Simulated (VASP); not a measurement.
# Al2O3 (P3m1) in VASP: further runs

The runs below take Al2O3 through single point, with r2SCAN.

Everything below comes from runs of VASP 6.6.1. Logs are shortened: lines on timing, memory, paths and dates and some standing lists are left out, and cuts for length are marked.

### Step 1. The crystal as given

It takes space group P3m1 (No. 156, trigonal). The conventional cell has a = 2.884 Å, b = 2.884 Å, c = 9.337 Å, α = 90.00°, β = 90.00°, γ = 120.00°. Around Al (site symmetry 3m) lie 3 O at 1.80 Å. Al (site symmetry 3m) has 3 O at 1.80 Å as nearest neighbours. O (site symmetry 3m) is surrounded by 3 Al at 1.80 Å. Around O (site symmetry 3m) lie 6 Al at 2.11 to 2.24 Å. Around O (site symmetry 3m) lie 3 Al at 1.80 Å.

Measurements of this composition are mostly on another form, of space group No. 167.

### Step 2. Single point, r2SCAN

POSCAR reads:

```
Al2O3
1.0
    2.8843250000      0.0000000000      0.0000000000
   -1.4421620000      2.4978990000      0.0000000000
    0.0000000000      0.0000000000      9.3367540000
Al O
2 3
Direct
    0.0000000000      0.0000000000      0.1499920000
    0.0000000000      0.0000000000      0.8500080000
    0.3333333333      0.6666666667      0.2223170000
    0.6666666667      0.3333333333     -0.0107103604
    0.3333333333      0.6666666667      0.7776830000
```

INCAR.step1 reads:

```
  PREC = Accurate
  ENCUT = 520
  ISMEAR = -1
  SIGMA = 0.3
  LREAL = F
  LASPH = T
  NELM = 100
  ISYM = 0
  NBANDS = 20
  GGA = PE
  ALGO = Normal
  EDIFF = 1E-4
  LWAVE = T
  LCHARG = F
```

INCAR.step2 reads:

```
  PREC = Accurate
  ENCUT = 520
  EDIFF = 1E-7
  ISMEAR = -1
  SIGMA = 0.3
  LREAL = F
  LASPH = T
  NELM = 100
  ALGO = Normal
  ISIF = 2
  LWAVE = F
  LCHARG = F
  METAGGA = R2SCAN
  LMIXTAU = T
  ISYM = 0
  NBANDS = 20
  ISTART = 1
```

KPOINTS reads:

```
Automatic mesh
0
Gamma
  7 7 2
  0.5 0.5 0.5
```

Potentials or basis: VASP PAW PBE potentials, release 64 (Al, O).

The run is started by

```console
cat potpaw_PBE.64/Al/POTCAR potpaw_PBE.64/O/POTCAR > POTCAR
cp INCAR.step1 INCAR
mpirun -np 1 vasp_std > vasp.out
cp INCAR.step2 INCAR
mpirun -np 1 vasp_std > vasp.out
```

OUTCAR:

```text
PREC = Accurate
   ENCUT = 520
   EDIFF = 1E-7
   ISMEAR = -1
   LREAL = F
   LASPH = T
   NELM = 100
   ISIF = 2
   METAGGA = R2SCAN
   ISYM = 0
   ISTART = 1

 ion  position               nearest neighbor table
   1  0.000  0.000  0.150-   3 1.80   3 1.80   3 1.80   4 2.24   4 2.24   4 2.24   2 2.80
   2  0.000  0.000  0.850-   5 1.80   5 1.80   5 1.80   4 2.11   4 2.11   4 2.11   1 2.80
   3  0.333  0.667  0.222-   1 1.80   1 1.80   1 1.80
   4  0.667  0.333  0.989-   2 2.11   2 2.11   2 2.11   1 2.24   1 2.24   1 2.24
   5  0.333  0.667  0.778-   2 1.80   2 1.80   2 1.80

IMPORTANT INFORMATION: All symmetrisations will be switched off!
NOSYMM: (Re-)initialisation of all symmetry stuff for point group C_1.

----------------------------------------------------------------------------------------

                                     Primitive cell

  volume of cell :      67.2690

  direct lattice vectors                    reciprocal lattice vectors
     2.884325000  0.000000000  0.000000000     0.346701568  0.200168152  0.000000000
    -1.442162000  2.497899000  0.000000000     0.000000000  0.400336443  0.000000000
     0.000000000  0.000000000  9.336754000     0.000000000  0.000000000  0.107103604

  length of vectors
     2.884325000  2.884324990  9.336754000     0.400336441  0.400336443  0.107103604

  position of ions in fractional coordinates (direct lattice)
     0.000000000  0.000000000  0.149992000
     0.000000000  0.000000000  0.850008000
     0.333333333  0.666666667  0.222317000
     0.666666667  0.333333333  0.989289640
     0.333333333  0.666666667  0.777683000

  ion indices of the primitive-cell ions
   primitive index   ion index
                 1           1
                 2           2
                 3           3
                 4           4
                 5           5

----------------------------------------------------------------------------------------

 KPOINTS: Automatic mesh

Automatic generation of k-mesh.
 Grid dimensions read from file:
 generate k-points for:    7    7    2

 Generating k-lattice:

  Cartesian coordinates                     Fractional coordinates (reciprocal lattice)
     0.049528795  0.028595450  0.000000000     0.142857143  0.000000000  0.000000000
     0.000000000  0.057190920  0.000000000     0.000000000  0.142857143  0.000000000
     0.000000000  0.000000000  0.053551802     0.000000000  0.000000000  0.500000000
[... 51 lines left out ...]
   ISPIN  =      1    spin polarized calculation?
   LNONCOLLINEAR =      F non collinear calculations
   LSORBIT =      F    spin-orbit coupling
   LASPH  =      T    aspherical Exc in radial PAW
   ENCUT  =  520.0 eV  38.22 Ry    6.18 a.u.   5.36  5.36 17.36*2*pi/ulx,y,z
   NELM   =    100;   NELMIN=  2; NELMDL=  0     # of ELM steps
   EDIFF  = 0.1E-06   stopping-criterion for ELM
   LREAL  =      F    real-space projection
   EDIFFG = 0.1E-05   stopping-criterion for IOM
   NSW    =      0    number of steps for IOM
   IBRION =     -1    ionic relax: 0-MD 1-quasi-New 2-CG
   NFREE  =      0    steps in history (QN), initial steepest desc. (CG)
   ISIF   =      2    stress and relaxation
   ISYM   =      0    0-nonsym 1-usesym 2-fastsym
   POTIM  = 0.5000    time-step for ionic-motion
   TEBEG  =    0.0;   TEEND  =   0.0 temperature during run
   PSTRESS=    0.0 pullay stress
   NELECT =      24.0000    total number of electrons
   NUPDOWN=      -1.0000    fix difference up-down
   EMIN   =  10.00;   EMAX   =-10.00  energy-range for DOS
   EFERMI =   0.00;   METHOD = LEGACY
   ISMEAR =    -1;   SIGMA  =   0.30  broadening in eV -4-tet -1-fermi 0-gaus
   EFERMI_NEDOS =   21; number of points for ismear=-14 and -15
   IALGO  =     38    algorithm
   IMIX   =      4    mixing-type and parameters
     AMIX     =   0.40;   BMIX     =  1.00
     AMIX_MAG =   1.60;   BMIX_MAG =  1.00
  volume/ion in A,a.u.               =      13.45        90.79
  Fermi-wavevector in a.u.,A,eV,Ry     =   1.161111  2.194181 18.343072  1.348178
  Thomas-Fermi vector in A             =   2.297686
   LORBIT       =      0    0 simple, 1 ext, 2 COOP (PROOUT), +10 PAW based schemes
   METAGGA = R2SCAN    functional components
   LHFCALC =     F    Hartree Fock is set to
   AEXX    =    0.0000 exact exchange contribution
   IVDW    =     0    specifies the selected vdW correction
   LEPSILON=     F    determine dielectric tensor
   LRPA    =     F    only Hartree local field effects (RPA)
 non-spin polarized calculation
  energy-cutoff  :      520.00
  volume of cell :       67.27
 maximum number of plane-waves:      1830
 NGX is ok and might be reduce to    24
   NGX = 11   NGY = 11   NGZ = 35

 number of electron      23.9999990 magnetization

 Free energy of the ion-electron system (eV)
  ---------------------------------------------------
  ext. energy  EPLUGINS =         0.00000000
  ---------------------------------------------------
  free energy    TOTEN  =       -46.70247746 eV

  energy without entropy =      -46.70225608  energy(sigma->0) =      -46.70236677

 E-fermi :   3.9213     XC(G=0):  -8.7599

 val. band max:        0.7257148448   @ k =   0.3571   0.2857   0.2500
 cond. band min:       6.3191507799   @ k =   0.0000   0.0714   0.2500
 fundamental gap:      5.5934359351
 Fermi energy:         3.9212541763

 k-point     1 :       0.0714    0.0714    0.2500
  band No.  band energies     occupation
      1     -19.1339      2.00000
      2     -18.1814      2.00000
      3     -16.7057      2.00000
      4      -4.5185      2.00000
      5      -2.2895      2.00000
      6      -1.8726      2.00000
[... 541 lines left out ...]
     19      14.7058      0.00000
     20      15.8943      0.00000

 [... further k-points ...]
[... 5 lines left out ...]
  --------------------------------------------------------------------------------------
  -------------------------------------------------------------------------------------
  Total       -2.0196614     -2.0196749     -1.3564539     -0.0000120      0.0000014     -0.0000024
  in kB      -48.1032219    -48.1035436    -32.3072985     -0.0002863      0.0000332     -0.0000568
  external PRESSURE =     -42.8380213 kB  Pullay stress =       0.0000000 kB

 VOLUME and BASIS-vectors are now :
 -----------------------------------------------------------------------------
  energy-cutoff  :      520.00
  volume of cell :       67.27
      direct lattice vectors                 reciprocal lattice vectors
     2.884325000  0.000000000  0.000000000     0.346701568  0.200168152  0.000000000
    -1.442162000  2.497899000  0.000000000     0.000000000  0.400336443  0.000000000
     0.000000000  0.000000000  9.336754000     0.000000000  0.000000000  0.107103604

 POSITION                                       TOTAL-FORCE (eV/Angst)
 -----------------------------------------------------------------------------------
      0.00000      0.00000      1.40044        -0.000001      0.000000     -0.359425
      0.00000      0.00000      7.93632         0.000000     -0.000000     -0.799781
      0.00000      1.66527      2.07572        -0.000001      0.000000     -0.705587
      1.44216      0.83263      9.23675         0.000002     -0.000001      1.759837
      0.00000      1.66527      7.26103        -0.000000      0.000000      0.104957
 -----------------------------------------------------------------------------------
    total drift:                                0.000006     -0.000004      0.000104

  FREE ENERGIE OF THE ION-ELECTRON SYSTEM (eV)
  ---------------------------------------------------
  free  energy   TOTEN  =       -46.7024774594 eV

  energy  without entropy=      -46.7022560763  energy(sigma->0) =      -46.70236677
```

OUTCAR.step1:

```text
PREC = Accurate
   ENCUT = 520
   ISMEAR = -1
   LREAL = F
   LASPH = T
[... 747 lines left out ...]
      0.00000      0.00000      7.93632        -0.000001      0.000005     -0.638303
      0.00000      1.66527      2.07572         0.000006      0.000003     -0.233547
      1.44216      0.83263      9.23675         0.000006     -0.000009      1.710866
      0.00000      1.66527      7.26103        -0.000009     -0.000004     -0.324344
 -----------------------------------------------------------------------------------
    total drift:                               -0.000007     -0.000016     -0.001617

  FREE ENERGIE OF THE ION-ELECTRON SYSTEM (eV)
  ---------------------------------------------------
  free  energy   TOTEN  =       -36.2997009772 eV

  energy  without entropy=      -36.2989609595  energy(sigma->0) =      -36.29933097
```

Wall time 12 min (1 thread of Intel Xeon Platinum 8488C (Sapphire Rapids), shared host); peak memory 0.3 GiB.

What came out:

- Free energy: -46.7025 eV
- Pressure: -4.3 GPa
- Largest force: 1.760 eV/Å
- Band gap on the k mesh: 5.59 eV, indirect (least direct gap 5.84 eV)

Forces on the atoms (eV/Å):
```
Al   0.000  0.000 -0.359
Al   0.000  0.000 -0.800
O    0.000  0.000 -0.706
O    0.000  0.000  1.760
O    0.000  0.000  0.105
```

Stress tensor (GPa, compression positive):
```
-4.81  0.00  0.00
 0.00 -4.81  0.00
 0.00  0.00 -3.23
```

Levels at points of the mesh, in eV from the valence-band top:
| k point | band 8 | band 9 | band 10 | band 11 | band 12 | band 13 | band 14 | band 15 | band 16 | band 17 |
| --- | --- | --- | --- | --- | --- | --- | --- | --- | --- | --- |
| (0.07, 0.07, 0.25) | -1.89 | -1.56 | -1.05 | -0.68 | -0.11 | 6.09 | 8.11 | 9.21 | 10.62 | 13.35 |

Caveat: the PAW data sets were made with another functional, which shifts forces and pressure a little.

### Step 3. Single point, r2SCAN

POSCAR, as its differences from that of step 2:

```diff
@@ -11,3 +11,3 @@
     0.3333333333      0.6666666667      0.2223170000
-    0.6666666667      0.3333333333     -0.0107103604
+    0.6666666667      0.3333333333     -0.0053551802
     0.3333333333      0.6666666667      0.7776830000
```

INCAR.step1 reads:

```
PREC     = Accurate       # precision mode
ENCUT    = 520            # plane-wave cutoff, eV
ISMEAR   = -1             # smearing method
SIGMA    = 0.3            # smearing width, eV
LREAL    = F              # projectors in reciprocal space
LASPH    = T              # aspherical terms in the spheres
NELM     = 100            # most SCF steps
NBANDS   = 20             # bands
ISYM     = 0            
GGA      = PE             # functional
ALGO     = Normal         # electronic algorithm
EDIFF    = 1E-4           # SCF threshold, eV
LWAVE    = T              # write WAVECAR
LCHARG   = F              # write CHGCAR
```

INCAR.step2 reads:

```
PREC     = Accurate       # precision mode
ENCUT    = 520            # plane-wave cutoff, eV
EDIFF    = 1E-6           # SCF threshold, eV
ISMEAR   = -1             # smearing method
SIGMA    = 0.3            # smearing width, eV
LREAL    = F              # projectors in reciprocal space
LASPH    = T              # aspherical terms in the spheres
NELM     = 100            # most SCF steps
ALGO     = Normal         # electronic algorithm
ISIF     = 2              # what is computed and relaxed
LWAVE    = F              # write WAVECAR
LCHARG   = F              # write CHGCAR
METAGGA  = R2SCAN         # meta-GGA
LMIXTAU  = T            
NBANDS   = 20             # bands
ISYM     = 0            
ISTART   = 1
```

KPOINTS is that of step 2.

Potentials or basis: VASP PAW PBE potentials, release 64 (Al, O).

The run is started by

```console
cat potpaw_PBE.64/Al/POTCAR potpaw_PBE.64/O/POTCAR > POTCAR
cp INCAR.step1 INCAR
mpirun -np 1 vasp_std > vasp.out
cp INCAR.step2 INCAR
mpirun -np 1 vasp_std > vasp.out
```

Run time: 8.4 min. Hardware: 1 thread of Intel Xeon Platinum 8488C (Sapphire Rapids), shared host; peak memory 0.29 GiB.

It converged, with:

```yaml
Free_energy: -46.7686 eV
Pressure: -4.6 GPa
Largest_force: 0.882 eV/Å
Band_gap_on_the_k_mesh: 5.88 eV, indirect (least direct gap 6.04 eV)
```

Forces in eV/Å, atoms in the order of the input:
```
Al   0.000  0.000 -0.124
Al   0.000  0.000 -0.457
O    0.000  0.000 -0.578
O    0.000  0.000  0.882
O    0.000  0.000  0.277
```

Stress tensor (GPa, compression positive):
```
-5.15  0.00  0.00
 0.00 -5.15  0.00
 0.00  0.00 -3.45
```

Levels at points of the mesh, in eV from the valence-band top:
```tsv
k point	band 8	band 9	band 10	band 11	band 12	band 13	band 14	band 15	band 16	band 17
(0.07, 0.07, 0.25)	-1.78	-1.40	-0.95	-0.65	-0.05	6.40	8.38	9.39	10.74	13.68
```

Caveat: the PAW data sets were made with another functional, which shifts forces and pressure a little. A k mesh can miss the band edges.
